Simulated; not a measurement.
**115In nuclear quadrupole resonance in Zn2InGaO5**

Cell: a Materials Project structure (computed, not necessarily an observed phase), taken as it stands.

Space group P6_3/mmc (No. 194); a = 3.3461, c = 22.7455 Å, γ = 120.00°.

```csv
site,Wyckoff,site symmetry,x,y,z
Zn,4f,3m.,0.3333,0.6667,0.6354
In,2a,-3m.,0.0000,0.0000,0.5000
Ga,2b,-6m2,0.0000,0.0000,0.7500
O9,4f,3m.,0.3333,0.6667,0.5481
O10,4e,3m.,0.0000,0.0000,0.6622
O11,2d,-6m2,0.3333,0.6667,0.7500
```

One atom of each set is listed.

All values are calculated (DFT, r2SCAN, plane waves and PAW, scalar-relativistic, 500 eV cutoff, Γ-centred 7×7×1 k-points, Fermi–Dirac smearing 0.02 eV), not measured.

115In: I = 9/2, Q = 772.0 mb (year-2017 value). Static lattice, zero field.

Task: The simulated lines lie at 5.40, 10.8, 16.2, 21.6 MHz. What are |C_Q|, η and |V_zz| at In?

Result: For I = 9/2 and η = 0 the lines are |C_Q|/24 times 1, 2, 3 and 4; η shifts the lowest up most. Here |C_Q| = 130 MHz, η = 0.00 and |V_zz| = 6.95 × 10²¹ V/m². The calculation gives V_zz positive; the lines don't show the sign. The site has 6 O at 2.22 Å.

An axis of threefold or higher order runs through In, so V_zz lies along it and η is zero.

At this cell the r2SCAN pressure is -7 GPa, so with r2SCAN the cell would shrink if it were relaxed. The entry's cell may itself be off. Without spin–orbit coupling (the program notes it for In) the gradients can shift by some per cent, and by up to a factor of two, as the program warns.

The run took 36 s of wall time (36 s of CPU time) and 1.1 GiB at its peak, on 1 thread of Arm Neoverse V2 (aarch64; 8 cores open to the job, memory cap 2.5 GiB, no GPU), a shared host with a load of 0.3 a core.
